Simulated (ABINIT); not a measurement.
## CdO2: single point with PBE

Crystal: CdO2.

```xyz
3
Lattice="3.4762 0.0000 0.0000 -1.7381 3.0105 0.0000 0.0000 0.0000 4.1481" Properties=species:S:1:pos:R:3 pbc="T T T"
Cd   -0.0273    0.0142   -0.0313
O     0.0303    2.0029    1.0076
O     1.7709    1.0285    3.0783
```

The cell comes from a database or a generator and needn't be the stable form of this composition.

The cell isn't the ideal one: atoms moved at random, drawn with an rms of 0.05 Å.

```json
{
  "Program": "ABINIT 10.8.3 (patched build)",
  "Task": "single point",
  "Functional": "PBE",
  "Potentials or basis": "JTH PAW PBE v2.0",
  "Cutoff": "626 eV",
  "k mesh": "9 × 9 × 7",
  "Occupations": "fermi-dirac, width 0.05 eV",
  "Spin": "no spin polarisation"
}
```

| Item | Value |
| --- | --- |
| Pressure | -6.4 GPa |
| Largest force | 0.519 eV/Å |
| Band gap on the k mesh | none (metal or under the smearing width) |
| Valence electrons inside the program's atomic spheres | Cd 10.39; O 4.36, 4.37 |

Forces in eV/Å, atoms in the order of the input:
```
Cd   0.518 -0.035  0.002
O   -0.258  0.003 -0.186
O   -0.260  0.032  0.184
```

Stress tensor (GPa, compression positive):
```
-6.21  0.01  0.02
 0.01 -6.51 -0.01
 0.02 -0.01 -6.61
```

Levels at points of the mesh, in eV from the Fermi level:
| k point | band 9 | band 10 | band 11 | band 12 | band 13 | band 14 | band 15 | band 16 |
| --- | --- | --- | --- | --- | --- | --- | --- | --- |
| (0.00, 0.00, 0.00) | -0.93 | -0.84 | -0.14 | -0.06 | 0.08 | 3.27 | 8.55 | 13.60 |

Wall time 11 min on 1 thread of Arm Neoverse V1 (shared host), peak memory 0.34 GiB.
